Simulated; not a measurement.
## NaYbSe2: band structure with r2SCAN0

NaYbSe2:

```
Yb Se Na
1.0
     2.02840    1.17110    6.92400
    -2.02840    1.17110    6.92400
     0.00000   -2.34219    6.92400
Yb Se Na
1 2 1
Direct
  0.50000 0.50000 0.50000
  0.75762 0.75762 0.75762
  0.24238 0.24238 0.24238
  0.00000 0.00000 0.00000
```

```json
{"Program": "unnamed code", "Task": "band structure", "Functional": "r2SCAN0", "Potentials or basis": "built-in PAW", "Cutoff": "500 eV (not typed: the program's choice for these potentials)", "k mesh": "4 × 4 × 4", "Occupations": "fermi-dirac, width 0.05 eV", "Spin": "collinear spin, ferromagnetic start", "Starting moments": "[1.0, 0.0, 0.0, 0.0] μB", "Path": "[[\"G\", \"L\", \"B1\"], [\"B\", \"Z\", \"G\", \"X\"], [\"Q\", \"F\", \"P1\", \"Z\"], [\"L\", \"P\"]]", "Points for each segment of the path": "4"}
```

```yaml
Pressure: 0.2 GPa
Band_gap_on_the_k_mesh: 3.17 eV, indirect (least direct gap 3.43 eV)
Band_gap_along_the_path: 3.17 eV, indirect (least direct gap 3.43 eV)
Net_moment: 1.00 μB per cell
Absolute_moment: 1.03 μB per cell
Site_moments: Yb +0.99; Se +0.00; Na +0.00 μB
```

Stress tensor (GPa, compression positive):
```
 0.49  0.00  0.00
 0.00  0.49  0.00
 0.00  0.00 -0.27
```

Levels at the corners of the path, in eV from the valence-band top:
Spin up:
| point | band 30 | band 31 | band 32 | band 33 | band 34 | band 35 | band 36 | band 37 |
| --- | --- | --- | --- | --- | --- | --- | --- | --- |
| Γ | -1.88 | -0.30 | -0.02 | -0.02 | 5.17 | 5.28 | 5.28 | 5.41 |
| L | -2.34 | -1.87 | -1.66 | -1.07 | 4.19 | 6.89 | 7.20 | 7.45 |
| B1 | -2.84 | -2.20 | -1.71 | -1.48 | 5.35 | 5.94 | 6.65 | 7.36 |
| B | -2.84 | -2.20 | -1.71 | -1.48 | 5.35 | 5.94 | 6.65 | 7.36 |
| Z | -1.81 | -1.81 | -0.14 | -0.14 | 5.10 | 5.32 | 5.32 | 6.95 |
| Γ | -1.88 | -0.30 | -0.02 | -0.02 | 5.17 | 5.28 | 5.28 | 5.41 |
| X | -2.98 | -2.16 | -1.75 | -1.52 | 5.38 | 6.25 | 6.35 | 7.31 |
| Q | -2.98 | -2.16 | -1.75 | -1.52 | 5.38 | 6.25 | 6.35 | 7.31 |
| F | -1.75 | -1.67 | -1.34 | -1.21 | 3.69 | 6.22 | 6.38 | 7.26 |
| P1 | -1.79 | -1.78 | -1.39 | -1.18 | 3.79 | 6.38 | 6.56 | 7.24 |
| Z | -1.81 | -1.81 | -0.14 | -0.14 | 5.10 | 5.32 | 5.32 | 6.95 |
| L | -2.34 | -1.87 | -1.66 | -1.07 | 4.19 | 6.89 | 7.20 | 7.45 |
| P | -1.79 | -1.78 | -1.39 | -1.18 | 3.79 | 6.38 | 6.56 | 7.24 |
Spin down:
| point | band 29 | band 30 | band 31 | band 32 | band 33 | band 34 | band 35 | band 36 |
| --- | --- | --- | --- | --- | --- | --- | --- | --- |
| Γ | -1.85 | -0.55 | 0.00 | 0.00 | 3.46 | 5.19 | 5.25 | 5.25 |
| L | -2.30 | -1.85 | -1.64 | -1.06 | 3.17 | 4.23 | 7.02 | 7.32 |
| B1 | -2.83 | -2.19 | -1.67 | -1.47 | 3.18 | 5.45 | 5.94 | 6.71 |
| B | -2.83 | -2.19 | -1.67 | -1.47 | 3.18 | 5.45 | 5.94 | 6.71 |
| Z | -1.78 | -1.78 | -0.13 | -0.13 | 3.32 | 5.22 | 5.30 | 5.30 |
| Γ | -1.85 | -0.55 | 0.00 | 0.00 | 3.46 | 5.19 | 5.25 | 5.25 |
| X | -2.97 | -2.15 | -1.71 | -1.50 | 3.18 | 5.47 | 6.28 | 6.39 |
| Q | -2.97 | -2.15 | -1.71 | -1.50 | 3.18 | 5.47 | 6.28 | 6.39 |
| F | -1.74 | -1.63 | -1.36 | -1.20 | 3.20 | 3.73 | 6.26 | 6.40 |
| P1 | -1.76 | -1.76 | -1.40 | -1.16 | 3.19 | 3.83 | 6.43 | 6.60 |
| Z | -1.78 | -1.78 | -0.13 | -0.13 | 3.32 | 5.22 | 5.30 | 5.30 |
| L | -2.30 | -1.85 | -1.64 | -1.06 | 3.17 | 4.23 | 7.02 | 7.32 |
| P | -1.76 | -1.76 | -1.40 | -1.16 | 3.19 | 3.83 | 6.43 | 6.60 |

Wall time 17 min on 2 threads of Intel(R) Xeon(R) Platinum 8488C (Sapphire Rapids), on a shared host, peak memory 2.7 GiB.

Caveat: the k mesh is coarse (spacing up to 0.45 Å⁻¹), so the values aren't converged, least of all with exact exchange; the magnetic or orbital state may not be the lowest; spin-orbit coupling is left out, which moves the levels of the heavy elements; the PAW data sets come from PBE, with cores solved anew for the run's functional, which leaves a small shift of forces and pressure; the thresholds are loose for stress. The state reached can hang on the start; a lower one may exist.
